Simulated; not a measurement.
# Cu3Sn under changes of volume

One of the cells (14.652 Å³/atom); the others are scaled copies at fixed shape and fractional positions:

```xyz
4
Lattice="0.0000 3.0830 3.0830 3.0830 0.0000 3.0830 3.0830 3.0830 0.0000" Properties=species:S:1:pos:R:3 pbc="T T T"
Sn    0.0000    0.0000    0.0000
Cu    1.5415    1.5415    1.5415
Cu    4.6245    4.6245    4.6245
Cu    3.0830    3.0830    3.0830
```

The cell comes from a database or a generator and needn't be the stable form of this composition.

| Item | Value |
| --- | --- |
| Program | unnamed code |
| Functional | r2SCAN |
| Potentials or basis | all-electron LAPW, scalar-relativistic |
| Cutoff | 256 eV (chosen from the basis error) |
| Basis error allowed | 0.002 eV/atom |
| k mesh | 8 × 8 × 8 |
| Occupations | fermi-dirac, width 0.05 eV |
| Spin | no spin polarisation |

```csv
volume (Å³/atom),energy over the lowest point (meV/atom),pressure (GPa)
13.773,?,?
14.066,0.00,0.1
14.359,2.20,-2.4
14.652,8.56,-4.5
14.945,18.60,-6.4
15.238,31.82,-8.0
15.531,47.87,-9.5
```

**Question.** What does the run at 13.773 Å³/atom give?

**Answer.** Energy over the lowest point 2.56 meV/atom; pressure 2.8 GPa.

Worked out: A Birch-Murnaghan fit of order 3 (a polynomial in V^(-2/3)) to the other rows has its minimum at 14.07 Å³/atom with B0 = V·E''(V) = 124 GPa and B' = 5.3. It gives 2.55 meV/atom at 13.773 Å³/atom, against the run's 2.56, and -dE/dV = 2.8 GPa, against 2.8.

Energies are extrapolated to zero smearing.

Cost: 7 timed runs behind this (r2SCAN single point; inputs of 4 atoms) took 8.9 to 10 s of wall time each (median 9.8 s), on 2 threads of Intel Xeon 6975P-C (Granite Rapids). Launch command: `dft run input.yaml --threads 2 --pin off --max-ram 8192MiB --backend cpu --events-out ev --progress --plain --runs-dir out`. The hosts were shared, and the program was a development build.
